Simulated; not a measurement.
Input of a run:

File input.yaml:

```yaml
crystal:
  lattice:
    - [-2.168, 2.168, 7.414]
    - [2.168, -2.168, 7.414]
    - [2.168, 2.168, -7.414]
  atoms:
    - { symbol: La, position: [0.5, 0.0, 0.5] }
    - { symbol: La, position: [0.75, 0.75, 0.0] }
    - { symbol: Ge, position: [0.916, 0.416, 0.5] }
    - { symbol: Ge, position: [0.166, 0.166, 0.0] }
    - { symbol: Al, position: [0.0823, 0.5823, 0.5] }
    - { symbol: Al, position: [0.3323, 0.3323, 0.0] }
hamiltonian:
  xc: pbesol
  pseudopotentials: { kind: paw }
kpoints:
  mp_grid: { grid: [9, 9, 9] }
  band_path:
    path:
      - [[0.0, 0.0, 0.0], [-0.5, 0.5, 0.0], [-0.5, 0.5, -0.042754654], [-0.271377327, 0.271377327, -0.271377327], [0.0, 0.0, 0.0], [0.5, 0.5, -0.5], [0.271377327, 0.728622673, -0.728622673], [0.0, 0.5, -0.5], [-0.25, 0.75, -0.25], [0.042754654, 0.957245346, -0.5], [0.5, 0.5, -0.5]]
      - [[-0.5, 0.5, 0.0], [-0.25, 0.75, -0.25]]
    npoints: 14
scf:
  occupations: { method: fermi_dirac, width: 0.05 }
  n_extra_bands: 15
output:
  forces: true
  stress: true
  eigenvalues: true
  fatbands: true
  write_density: true
  write_potential: true
  elf: true
  volumetric_format: npy
```

Potentials or basis: built-in PAW.

Command:

```bash
$ dft run input.yaml --threads 2 --pin off --max-ram 5632MiB --backend cpu --events-out ev --progress --plain --runs-dir out
```

(1) Predict the largest force.

(2) Estimate the band gap on the k mesh.

(3) What does it give for the pressure?

## Answers

(1) 0.080 eV/Å.

(2) none (metal or under the smearing width).

(3) -1.4 GPa.

Caveat: spin-orbit coupling is left out, which moves the levels of the heavy elements; the PAW data sets come from PBE, with cores solved anew for the run's functional, which leaves a small shift of forces and pressure.

The PBEsol band structure behind this (6 atoms in its input) needed 78 s of wall time on 2 threads of Arm Neoverse V1, with a peak memory of 0.87 GiB. The host was shared with other jobs. The program was a development build.
